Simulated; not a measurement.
Something may be wrong with this calculation of KCeS2.

Contents of input.yaml:

```yaml
crystal:
  lattice:
    - [2.1179186841, 1.2227809224, 7.3250765712]
    - [-2.1179186841, 1.2227809224, 7.3250765712]
    - [0.0, -2.4455618448, 7.3250765712]
  atoms:
    - { symbol: Ce, position: [0.0, 0.0, 0.0], spin: 2.0 }
    - { symbol: K, position: [0.5, 0.5, 0.5] }
    - { symbol: S, position: [0.73611808, 0.73611808, 0.73611808] }
    - { symbol: S, position: [0.26388192, 0.26388192, 0.26388192] }
hamiltonian:
  xc: pbe
  pseudopotentials: { kind: paw }
kpoints:
  mp_grid: { grid: [7, 7, 7] }
scf:
  occupations: { method: fermi_dirac, width: 0.05 }
  max_iter: 60
output:
  forces: true
  stress: true
  eigenvalues: true
```

Potentials or basis: built-in PAW.

Run with:

```sh
$ dft run input.yaml --threads 2 --pin off --max-ram 5632MiB --backend cpu --events-out ev --progress --plain --runs-dir out
```

Output:

```text
Error: inconsistent input (magnetization.spin_polarized): false but per-atom `spin:`, `per_species`, `initial_magnetization`, `magnetic_field`, or `spin_locking` is set
```

Task: Diagnose the run.

Result: The program refused the input. The input holds a flaw that was put in on purpose: a moment without spin polarisation (magnetization = left out; crystal.atoms[0].spin = 2).

Cost: the PBE single point behind this (4 atoms in its input) lasted 0.03 s of wall time on 2 threads of Arm Neoverse V1. The host was shared, so the time is rough. The program was a development build.
